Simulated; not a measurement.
**Na3N (Pm-3m): equation of state and elastic constants**

How stiff is Na3N (Pm-3m)? Energies and pressures are computed at volumes on both sides of the relaxed cell and fitted, then the elastic tensor.

Method: DFT PBEsol, scalar-relativistic, plane waves, PAW.

## (1) The starting structure

The structure is cubic, space group Pm-3m (No. 221). Conventional cell: a = 4.699 Å, b = 4.699 Å, c = 4.699 Å, α = 90.00°, β = 90.00°, γ = 90.00°. Around Na (site symmetry 4/mmm) lie 2 N at 2.35 Å. N (site symmetry m-3m) has 6 Na at 2.35 Å as nearest neighbours.

Structure file:

```
Na N
1.0
     4.69930    0.00000    0.00000
     0.00000    4.69930    0.00000
     0.00000    0.00000    4.69930
Na N
3 1
Direct
  0.50000 0.00000 0.00000
  0.00000 0.50000 0.00000
  0.00000 0.00000 0.50000
  0.00000 0.00000 0.00000
```

An earlier run at PBEsol left this cell at 25.944 Å³/atom and 0.00 GPa (8×8×8 mesh).

Volume factors to run: 0.980, 1.020, 0.960, 1.040.

## (2) Scaling the volume by 0.980

input.yaml

```yaml
crystal:
  lattice:
    - [4.667758673, 0.0, 0.0]
    - [0.0, 4.667758673, 0.0]
    - [0.0, 0.0, 4.667758673]
  atoms:
    - { symbol: Na, position: [0.5, 0.0, 0.0] }
    - { symbol: Na, position: [0.0, 0.5, 0.0] }
    - { symbol: Na, position: [0.0, 0.0, 0.5] }
    - { symbol: "N", position: [0.0, 0.0, 0.0] }
basis:
  ecutwfc: 420
  ecutrho_ratio: 4
kpoints:
  mp_grid: { grid: [8, 8, 8] }
hamiltonian:
  xc: pbesol
scf:
  occupations: { method: gaussian, width: 0.05 }
output:
  forces: true
  stress: true
  eigenvalues: true
```

Started as:

```
$ dft run input.yaml --threads 4 --pin off --max-ram 4096MiB --backend cpu --events-out ev --progress --plain --runs-dir out
```

Further steps of the session: Scaling the volume by 1.020; Volume × 0.960; Scaling the volume by 1.040; Elastic constants, atoms relaxed.

Before running it: what results should come out? Wanted: V0; B0; B0′; scatter of the fit; C11, C12, C44; K, G, E; Poisson's ratio.

The runs gave:

| quantity | value |
| --- | --- |
| V0 | 25.941 Å³/atom |
| B0 | 23 GPa |
| B0′ | 4.3 |
| scatter of the fit | 0.001 meV/atom |
| C11, C12, C44 | 56, 6, 7 GPa |
| K, G, E (Hill) | 23, 12, 31 GPa |
| Poisson's ratio | 0.27 |

What this shows: A third-order Birch–Murnaghan fit puts the minimum at 25.94 Å³/atom with a bulk modulus of 23 GPa, which is soft. One per cent of compression takes about 0.23 GPa. All eigenvalues of the tensor are positive, so the cell is mechanically stable. K/G = 1.86 lies over Pugh's 1.75, an empirical mark of ductile behaviour drawn from metals, and the universal anisotropy index of 2.21 is large. The bulk moduli from the tensor and from the fit agree within 1 %. These are values at 0 K without zero-point motion.

Wall time of the runs with 4 atoms in the input, where recorded: PBEsol single point (5 runs), 1 to 6 s each; PBEsol elastic-constant run, 13 s. They ran on 4 threads (processor not recorded). Each time covers all that its run computed. The program was a development build.
